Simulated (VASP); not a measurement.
TaF3:

```
CELL_PARAMETERS angstrom
3.90120 0.00000 0.00000
0.00000 3.90120 0.00000
0.00000 0.00000 3.90120
ATOMIC_POSITIONS crystal
Ta 0.00000 0.00000 0.00000
F 0.00000 0.00000 0.50000
F 0.00000 0.50000 0.00000
F 0.50000 0.00000 0.00000
```

```yaml
Program: VASP 6.6.1
Task: relaxation of cell and atoms
Functional: PBEsol
Potentials_or_basis: VASP PAW PBE potentials, release 64 (Ta_pv, F)
Cutoff: 600 eV
k_mesh: 5 × 5 × 5
Occupations: fermi-dirac, width 0.05 eV
Spin: no spin polarisation
```

At the start: pressure 20.9 GPa; volume 14.84 Å³/atom.

Q: Where does the relaxation end?

A: Over 4 steps the energy falls by 120.7 meV/atom and the volume is 16.94 Å³/atom (+14.1 %); space group Pm-3m (No. 221, to 0.05 Å).

Step by step:
| step | energy change (eV) | largest force (eV/Å) | pressure (GPa) | volume (Å³) |
| --- | --- | --- | --- | --- |
| 1 | 0.0000 | 0.0000 | 20.93 | 59.37 |
| 2 | -0.0704 | 0.0000 | -11.83 | 77.64 |
| 3 | -0.4825 | 0.0000 | -0.31 | 67.93 |
| 4 | -0.4827 | 0.0000 | -0.02 | 67.75 |

Final structure:
```
Ta F
1.0
     4.07659    0.00000    0.00000
     0.00000    4.07659    0.00000
     0.00000    0.00000    4.07659
Ta F
1 3
Direct
  0.00000 0.00000 0.00000
  0.00000 0.00000 0.50000
  0.00000 0.50000 0.00000
  0.50000 0.00000 0.00000
```

Caveat: the PAW data sets were made with another functional, which shifts forces and pressure a little.

Cost: the PBEsol cell relaxation behind this (4 atoms in its input) took 24 s on one MPI rank of AMD EPYC 9R45 (Zen 5). Command: `mpirun -np 1 vasp_std > vasp.out`. The host was shared, so the time is rough.
